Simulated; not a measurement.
InAs and a variant

Base: an entry of the Crystallography Open Database (COD), whose atoms a relaxation with PBE at fixed cell left in place.

```
CELL_PARAMETERS angstrom
0.00000 3.02900 3.02900
3.02900 0.00000 3.02900
3.02900 3.02900 0.00000
ATOMIC_POSITIONS crystal
In 0.00000 0.00000 0.00000
As 0.25000 0.25000 0.25000
```

Atoms are numbered from 1 in the order listed; like atoms form one site, named after its first atom.

Method: Kohn–Sham DFT, PBE, plane waves and PAW, scalar-relativistic, 420 eV cutoff, Γ-centred 13×13×13 k-points, Fermi–Dirac smearing 0.05 eV.

**Question.** Variant: z stretched by 1 %, ions relaxed. What happens to the gradients (10²¹ V/m²)?

**Answer.** 

```
site  atoms  V_zz base  η base  V_zz variant  η variant
  In      1       0.00       –         -0.37       0.00
  As      2       0.00       –          0.24       0.00
```

The largest change of V_zz is on In, from 0.00 to -0.37.

For the variant: With no gap above 0.1 eV, as in a metal, the gradients can converge slowly in k. Without spin–orbit coupling (the program notes it for In) the gradients can shift by some per cent, and by up to a factor of two, as the program warns. Semilocal functionals make gaps too small and can close them, so the real compound need not be a metal.

Of two timed runs behind this (inputs of 2 atoms), the shorter needed 7.7 s of wall time and the longer 16 s, on one thread of Intel Xeon Platinum 8488C (Sapphire Rapids). Launch command: `dft run input.yaml --threads 1 --pin off --max-ram 3072MiB --backend cpu --events-out ev --progress --plain --runs-dir out`. The hosts were shared, so the times are rough. The program was a development build.
